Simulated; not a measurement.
## RbCl: the effect of functional

RbCl:

```xyz
2
Lattice="0.0000 3.2072 3.2072 3.2072 0.0000 3.2072 3.2072 3.2072 0.0000" Properties=species:S:1:pos:R:3 pbc="T T T"
Rb    0.0000    0.0000    0.0000
Cl    3.2072    3.2072    3.2072
```

The cell isn't the ideal one: volume scaled by 0.94.

Alike in all runs:

| Item | Value |
| --- | --- |
| Program | unnamed code |
| Task | single point |
| Potentials or basis | all-electron LAPW, scalar-relativistic |
| Basis error allowed | 0.001 eV/atom |
| k mesh | 7 × 7 × 7 |
| Occupations | fermi-dirac, width 0.05 eV |
| Spin | no spin polarisation |

```csv
functional,cutoff,gap on the mesh (eV),pressure (GPa)
LDA,135 eV (chosen from the basis error),4.79,-0.4
PBEsol,135 eV (chosen from the basis error),5.08,1.1
r2SCAN,136 eV (chosen from the basis error),?,?
```

Question: What does the run with functional r2SCAN give?

Answer: gap on the mesh 5.86 eV; pressure 1.9 GPa.

The runs don't all hold the same shells in valence.

Runs at the PBE level aren't shown here.

Wall-clock times with 2 atoms in the input: LDA single point, 4 s; PBEsol single point, 4.2 s; r2SCAN single point, 5.6 s. They ran on one thread of Arm Neoverse V1. The times give a sense of scale, and aren't a controlled comparison. The hosts were shared with other jobs. The program was a development build.
